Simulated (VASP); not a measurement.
Sn4Pt:

```xyz
10
Lattice="3.2130 -5.6905 0.0000 3.2130 5.6905 0.0000 0.0000 0.0000 6.3970" Properties=species:S:1:pos:R:3 pbc="T T T"
Sn    2.1013    1.4226    1.1067
Sn    4.3247    1.4226    5.2903
Sn    5.3143    1.4226    2.0918
Sn    1.1117    1.4226    4.3052
Sn    1.1117   -1.4226    2.0918
Sn    5.3143   -1.4226    4.3052
Sn    4.3247   -1.4226    1.1067
Sn    2.1013   -1.4226    5.2903
Pt    0.0000    0.0000    0.0000
Pt    3.2130    0.0000    3.1985
```

```yaml
Program: VASP 6.6.1
Task: relaxation of cell and atoms
Functional: LDA
Potentials_or_basis: VASP PAW LDA potentials, release 64 (Sn_d, Pt)
Cutoff: 600 eV
k_mesh: 8 × 8 × 6
Occupations: methfessel-paxton, width 0.1 eV
Spin: no spin polarisation
```

At the start: pressure -0.5 GPa; volume 23.39 Å³/atom.

Q: How do energy, volume and symmetry change on relaxing?

A: Over 12 steps the energy falls by 10.6 meV/atom and the volume is 22.94 Å³/atom (-1.9 %); space group Ccce (No. 68, to 0.05 Å).

Step by step:
```
step  energy change (eV)  largest force (eV/Å)  pressure (GPa)  volume (Å³)
   1              0.0000                0.3554           -0.48       233.92
   2             -0.0591                0.2699            0.07       231.56
   3             -0.0816                0.1671            0.75       229.03
   4             -0.0898                0.0805           -0.92       232.06
   5             -0.0945                0.0431           -0.32       230.91
   6             -0.1010                0.0523           -0.09       229.85
   7             -0.1020                0.0657            0.07       229.19
   8             -0.1041                0.0498            0.04       229.34
   9             -0.1060                0.0189           -0.06       229.69
  10             -0.1061                0.0202           -0.06       229.66
  11             -0.1059                0.0136            0.17       229.14
  12             -0.1062                0.0080            0.05       229.44
```

Final structure:
```cif
data_structure
_symmetry_space_group_name_H-M 'P 1'
_symmetry_Int_Tables_number 1
_cell_length_a 6.5106
_cell_length_b 6.5106
_cell_length_c 6.3445
_cell_angle_alpha 90.000
_cell_angle_beta 90.000
_cell_angle_gamma 121.442
_cell_volume 229.44
loop_
_atom_site_label
_atom_site_type_symbol
_atom_site_fract_x
_atom_site_fract_y
_atom_site_fract_z
_atom_site_occupancy
Sn1 Sn 0.20685 0.46044 0.16641 1
Sn2 Sn 0.53956 0.79315 0.83359 1
Sn3 Sn 0.70685 0.96044 0.33359 1
Sn4 Sn 0.03956 0.29315 0.66641 1
Sn5 Sn 0.29315 0.03956 0.33359 1
Sn6 Sn 0.96044 0.70685 0.66641 1
Sn7 Sn 0.79315 0.53956 0.16641 1
Sn8 Sn 0.46044 0.20685 0.83359 1
Pt1 Pt 0.00000 0.00000 0.00000 1
Pt2 Pt 0.50000 0.50000 0.50000 1
```

Run time: the LDA cell relaxation behind this (10 atoms in its input) took 92 min of wall time on one NVIDIA H100 GPU, with one MPI rank of AMD EPYC 7R13 (Zen 3). Command: `mpirun -np 1 vasp_std > vasp.out`. The host and GPU were shared with other jobs.
